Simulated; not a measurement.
Crystal: SnS.

```
CELL_PARAMETERS angstrom
11.20000 0.00000 0.00000
0.00000 3.98700 0.00000
0.00000 0.00000 4.33400
ATOMIC_POSITIONS crystal
Sn 0.88060 0.75000 0.88020
Sn 0.61940 0.25000 0.38020
Sn 0.38060 0.75000 0.61980
Sn 0.11940 0.25000 0.11980
S 0.14920 0.75000 0.52070
S 0.35080 0.25000 0.02070
S 0.64920 0.75000 0.97930
S 0.85080 0.25000 0.47930
```

```yaml
Program: an electronic-structure code
Task: relaxation of cell and atoms
Functional: revPBE
Potentials_or_basis: built-in PAW
Cutoff: "420 eV (not typed: the program's choice for these potentials)"
k_mesh: 3 × 7 × 6
Occupations: fermi-dirac, width 0.05 eV
Spin: no spin polarisation
```

At the start: volume 24.19 Å³/atom.

**Question.** How do energy, volume and symmetry change on relaxing?

**Answer.** It ends after 9 steps and the volume is 27.43 Å³/atom (+13.4 %); space group Pnma (No. 62, to 0.05 Å).

Step by step:
| step | energy change (eV) | largest force (eV/Å) | volume (Å³) |
| --- | --- | --- | --- |
| 1 | 0.0000 | 0.1648 | 193.53 |
| 2 | -0.1613 | 0.1425 | 220.47 |
| 3 | -0.1856 | 0.0320 | 217.14 |
| 4 | -0.1892 | 0.0696 | 217.03 |
| 5 | -0.1919 | 0.0162 | 217.52 |
| 6 | -0.1923 | 0.0122 | 218.70 |
| 7 | -0.1924 | 0.0060 | 218.95 |
| 8 | -0.1924 | 0.0007 | 219.46 |
| 9 | -0.1981 | 0.0011 | 219.46 |

Final structure:
```
Sn S
1.0
    11.79457    0.00000    0.00000
     0.00000    4.03166    0.00000
     0.00000    0.00000    4.61525
Sn S
4 4
Cartesian
  10.3114 3.0237 3.9800
  7.3804 1.0079 1.6724
  4.4141 3.0237 2.9429
  1.4832 1.0079 0.6352
  1.8151 3.0237 2.3833
  4.0822 1.0079 0.0756
  7.7124 3.0237 4.5396
  9.9794 1.0079 2.2320
```

Caveat: the plane-wave basis is chosen anew once the cell has moved, so the energies of steps on either side of that aren't comparable; this functional lacks dispersion, which binds the layers, so the pressure and a relaxed spacing across them are unreliable; the volume moved by +13 % from the deposited cell, more than functionals usually miss; the PAW data sets come from PBE, with cores solved anew for the run's functional, which leaves a small shift of forces and pressure.

Cost: the revPBE cell relaxation behind this (8 atoms in its input) took 40 s (wall time) on 4 threads of Intel Xeon at 2.7 GHz, with a peak memory of 0.78 GiB. The command was `dft run input.yaml --threads 4 --pin off --max-ram 11264MiB --backend cpu --events-out ev --progress --plain --runs-dir out`. The host was shared with other jobs. The program was a development build.
